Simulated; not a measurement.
RbBa4Sb3O (I4/mcm) from a database of computed structures at its r2SCAN geometry, run at 3 levels of theory. No magnetic order and no zero-point or thermal motion.

The PBE+SOC input:
```yaml
crystal:
  lattice:
    - [-4.512378163, 4.512378163, 8.3007761908]
    - [4.512378163, -4.512378163, 8.3007761908]
    - [4.512378163, 4.512378163, -8.3007761908]
  atoms:
    - { symbol: Rb, position: [0.5, 0.5, 0.0] }
    - { symbol: Rb, position: [0.0, 0.0, 0.0] }
    - { symbol: Ba, position: [0.1887409986, 0.0013514765, 0.5] }
    - { symbol: Ba, position: [0.5013514765, 0.6887409986, 0.5] }
    - { symbol: Ba, position: [0.4986485235, 0.3112590014, 0.5] }
    - { symbol: Ba, position: [0.0013514765, 0.5013514765, 0.8126104779] }
    - { symbol: Ba, position: [0.8112590014, 0.9986485235, 0.5] }
    - { symbol: Ba, position: [0.6887409986, 0.1887409986, 0.1873895221] }
    - { symbol: Ba, position: [0.9986485235, 0.4986485235, 0.1873895221] }
    - { symbol: Ba, position: [0.3112590014, 0.8112590014, 0.8126104779] }
    - { symbol: Sb, position: [0.1131535241, 0.3868464759, 0.5] }
    - { symbol: Sb, position: [0.6131535241, 0.1131535241, 0.7263070483] }
    - { symbol: Sb, position: [0.8868464759, 0.6131535241, 0.5] }
    - { symbol: Sb, position: [0.3868464759, 0.8868464759, 0.2736929517] }
    - { symbol: Sb, position: [0.75, 0.75, 0.0] }
    - { symbol: Sb, position: [0.25, 0.25, 0.0] }
    - { symbol: O, position: [0.75, 0.25, 0.5] }
    - { symbol: O, position: [0.25, 0.75, 0.5] }
kpoints:
  mp_grid: { grid: [4, 4, 4] }
  band_path:
    path:
      - [0.0, 0.0, 0.0]
      - [0.0, 0.0, 0.5]
      - [0.25, 0.25, 0.25]
      - [0.0, 0.5, 0.0]
      - [0.5, 0.5, -0.5]
      - [0.323877736, 0.676122264, -0.323877736]
      - [-0.323877736, 0.323877736, 0.323877736]
      - [-0.1477554719, 0.1477554719, 0.5]
      - [0.5, 0.5, -0.1477554719]
      - [-0.005208, 0.0, 0.286458]
      - [0.0, 0.0, 0.3]
    npoints: 1
hamiltonian:
  xc: pbe
scf:
  occupations: { method: fermi_dirac, width: 0.02 }
  n_extra_bands: 16
magnetization:
  noncollinear: true
  spin_orbit: true
output:
  forces: true
  stress: true
  eigenvalues: true
  write_density: true
  write_potential: true
  elf: true
  volumetric_format: npy
```

Main results, then, where recorded, the levels near the gap in eV from the Fermi energy (columns number the bands from 0), one row a point of the path (Γ, X, P, N, M, S, S₀, R, G, (-0.005, 0, 0.286), Γ–X (0.60)):
```
Crystal: 18 atoms, lattice volume = 676.067 Å³
Symmetry: 16 space group operations + 16 with time reversal
Magnetic group: BNS 140.542 (UNI 1202)
```
```
Basis set: ecut = 420 eV, 13191 PW (Γ)
k-points: 13 of 64
SCF 1 converged in 10 iterations: F = -94245.449775 eV  dr2 = 2.67e-8
Free energy (F): -94245.449775 eV
Fermi energy:    7.818405 eV
--- Forces (eV/Å), atoms counted from 1 ---
  atom   1  Rb      0.00000      0.00000      0.00000
  atom   2  Rb      0.00000      0.00000      0.00000
  atom   3  Ba    -0.00993      0.00993      0.01504
  atom   4  Ba      0.00993    -0.00993      0.01504
  atom   5  Ba    -0.00993      0.00993    -0.01504
  atom   6  Ba    -0.00993    -0.00993      0.01504
  atom   7  Ba      0.00993    -0.00993    -0.01504
  atom   8  Ba      0.00993      0.00993      0.01504
  atom   9  Ba      0.00993      0.00993    -0.01504
  atom  10  Ba    -0.00993    -0.00993    -0.01504
  atom  11  Sb    -0.08539      0.08539      0.00000
  atom  12  Sb      0.08539      0.08539      0.00000
  atom  13  Sb      0.08539    -0.08539      0.00000
  atom  14  Sb    -0.08539    -0.08539      0.00000
  atom  15  Sb      0.00000      0.00000      0.00000
  atom  16  Sb      0.00000      0.00000      0.00000
  atom  17  O       0.00000      0.00000      0.00000
  atom  18  O       0.00000      0.00000      0.00000
--- Stress (GPa, compression-positive) ---
        0.266205       0.000000       0.000000
        0.000000       0.266205       0.000000
        0.000000       0.000000       0.223433
  P = ⅓ Tr σ = 0.2519 GPa (2.519 kbar)
```

With PBE+SOC the valence top lies at X and the conduction bottom at k = (-0.005, 0, 0.286), 0.93 eV higher; the smallest vertical gap, at Γ–X (0.60 of the way from Γ), is 1.03 eV.

r2SCAN. Against the first input these blocks differ (the band path and keys that only write files left aside):
```yaml
hamiltonian:
  xc: r2scan
scf:
  occupations: { method: fixed }
  n_extra_bands: 8
```
(magnetization left out)

```
Basis set: ecut = 500 eV, 17163 PW (Γ)
k-points: 13 of 64
SCF 1 converged in 8 iterations: F = -94426.311997 eV  dr2 = 3.64e-8
Free energy (F): -94426.311997 eV
Fermi energy:    7.224722 eV
--- Forces (eV/Å), atoms counted from 1 ---
  atom   1  Rb      0.00000      0.00000      0.00000
  atom   2  Rb      0.00000      0.00000      0.00000
  atom   3  Ba      0.00183    -0.00183      0.00141
  atom   4  Ba    -0.00183      0.00183      0.00141
  atom   5  Ba      0.00183    -0.00183    -0.00141
  atom   6  Ba      0.00183      0.00183      0.00141
  atom   7  Ba    -0.00183      0.00183    -0.00141
  atom   8  Ba    -0.00183    -0.00183      0.00141
  atom   9  Ba    -0.00183    -0.00183    -0.00141
  atom  10  Ba      0.00183      0.00183    -0.00141
  atom  11  Sb    -0.00079      0.00079      0.00000
  atom  12  Sb      0.00079      0.00079      0.00000
  atom  13  Sb      0.00079    -0.00079      0.00000
  atom  14  Sb    -0.00079    -0.00079      0.00000
  atom  15  Sb      0.00000      0.00000      0.00000
  atom  16  Sb      0.00000      0.00000      0.00000
  atom  17  O       0.00000      0.00000      0.00000
  atom  18  O       0.00000      0.00000      0.00000
--- Stress (GPa, compression-positive) ---
        0.000909       0.000000       0.000000
        0.000000       0.000909       0.000000
        0.000000       0.000000       0.001404
  P = ⅓ Tr σ = 0.0011 GPa (0.011 kbar)
```
```tsv
band_97	band_98	band_99	band_100	band_101	band_102
-0.559	-0.396	-0.232	1.810	1.889	1.968
-0.609	-0.110	0.000	1.530	1.593	1.629
-0.628	-0.053	-0.053	1.581	1.581	1.694
-0.576	-0.304	-0.304	1.243	1.243	2.063
-0.491	-0.404	-0.282	1.557	1.832	1.837
-0.490	-0.477	-0.222	1.257	1.267	1.899
-0.490	-0.477	-0.222	1.257	1.267	1.899
-0.547	-0.289	-0.093	1.401	1.587	1.709
-0.547	-0.289	-0.093	1.401	1.587	1.709
-0.506	-0.299	-0.109	1.206	1.717	1.827
-0.510	-0.279	-0.099	1.208	1.701	1.816
```

The r2SCAN gap is indirect, 1.21 eV (X to k = (-0.005, 0, 0.286)), below the direct gap of 1.31 eV at Γ–X (0.60 of the way from Γ). The mean stress is close to zero (0.00 GPa).

Problem. In the first input these blocks are replaced (the band path and keys that only write files left aside):
```yaml
kpoints:
  mp_grid: { grid: [2, 2, 2] }
hamiltonian:
  xc: hse06
scf:
  occupations: { method: fixed }
  n_extra_bands: 8
```
(magnetization left out)
What comes out?

Solution.
```
Basis set: ecut = 420 eV, 13191 PW (Γ)
k-points: 4 of 8
SCF 1 stopped early in 5 iterations: F = -94191.802823 eV  dr2 = 6.00e-5
Exchange kernel: α = 0.2500, screened, ω = 0.2079 Å⁻¹, Wigner–Seitz truncation, v(0) = 1042.9767 eV·Å³, q-mesh 2×2×2
SCF 2 stopped early in 7 iterations: F = -94262.018553 eV  dr2 = 9.69e-6
hybrid outer 1: dexx = +6.152e-2 eV, tail = 1.61e-4 eV
SCF 3 converged in 6 iterations: F = -94262.017776 eV  dr2 = 1.84e-9
hybrid outer 2: dexx = +3.159e-6 eV, tail = 2.35e-8 eV, Δε = 2.60e-3 eV, ΔF = 2.02e-3 eV/Å
Free energy (F): -94262.017776 eV
Fermi energy:    6.968892 eV
--- Forces (eV/Å), atoms counted from 1 ---
  atom   1  Rb      0.00000      0.00000      0.00000
  atom   2  Rb      0.00000      0.00000      0.00000
  atom   3  Ba    -0.07711      0.07711    -0.01293
  atom   4  Ba      0.07711    -0.07711    -0.01293
  atom   5  Ba    -0.07711      0.07711      0.01293
  atom   6  Ba    -0.07711    -0.07711    -0.01293
  atom   7  Ba      0.07711    -0.07711      0.01293
  atom   8  Ba      0.07711      0.07711    -0.01293
  atom   9  Ba      0.07711      0.07711      0.01293
  atom  10  Ba    -0.07711    -0.07711      0.01293
  atom  11  Sb      0.04946    -0.04946      0.00000
  atom  12  Sb    -0.04946    -0.04946      0.00000
  atom  13  Sb    -0.04946      0.04946      0.00000
  atom  14  Sb      0.04946      0.04946      0.00000
  atom  15  Sb      0.00000      0.00000      0.00000
  atom  16  Sb      0.00000      0.00000      0.00000
  atom  17  O       0.00000      0.00000      0.00000
  atom  18  O       0.00000      0.00000      0.00000
--- Stress (GPa, compression-positive) ---
       -0.249273       0.000000       0.000000
        0.000000      -0.249273       0.000000
        0.000000       0.000000      -0.149862
  P = ⅓ Tr σ = -0.2161 GPa (-2.161 kbar)
```
```tsv
band_97	band_98	band_99	band_100	band_101	band_102
-0.554	-0.375	-0.220	2.023	2.246	2.405
-0.588	-0.109	0.000	1.930	1.980	1.998
-0.621	-0.053	-0.053	1.991	1.991	2.040
-0.574	-0.308	-0.308	1.601	1.601	2.419
-0.505	-0.404	-0.270	1.896	2.153	2.266
-0.493	-0.490	-0.215	1.615	1.626	2.232
-0.493	-0.490	-0.215	1.615	1.626	2.232
-0.565	-0.308	-0.088	1.780	1.996	2.066
-0.565	-0.308	-0.088	1.780	1.996	2.066
-0.486	-0.297	-0.107	1.561	2.131	2.147
-0.489	-0.278	-0.098	1.565	2.113	2.139
```
With HSE06 the valence top lies at X and the conduction bottom at k = (-0.005, 0, 0.286), 1.56 eV higher; the smallest vertical gap, at Γ–X (0.60 of the way from Γ), is 1.66 eV. The mean stress, -0.2 GPa, is small, and the program warns that its thresholds are loose for a hybrid's stress.

The hybrids run on coarser meshes, which limits their stresses and small splittings of levels.

Totals of different functionals, or with and without spin-orbit coupling, can't be compared.

Only the levels marked +SOC include spin-orbit coupling.

The meshes of the hybrids are coarse, so their gaps aren't converged to the digits shown.

Timing: 6 timed runs behind this (inputs of 18 atoms) needed 6.7 to 97 s of wall time each (median 11 s), on one NVIDIA H100 GPU, with 4 threads of AMD EPYC 7R13 (Zen 3). Of these: PBE band structure, 6.7 s; r2SCAN single point, 6.8 s; PBE relaxation, 12 s; r2SCAN relaxation, 15 s; HSE06 single point, 97 s. Each time covers all that its run computed. The hosts were shared with other jobs. The program was a development build.
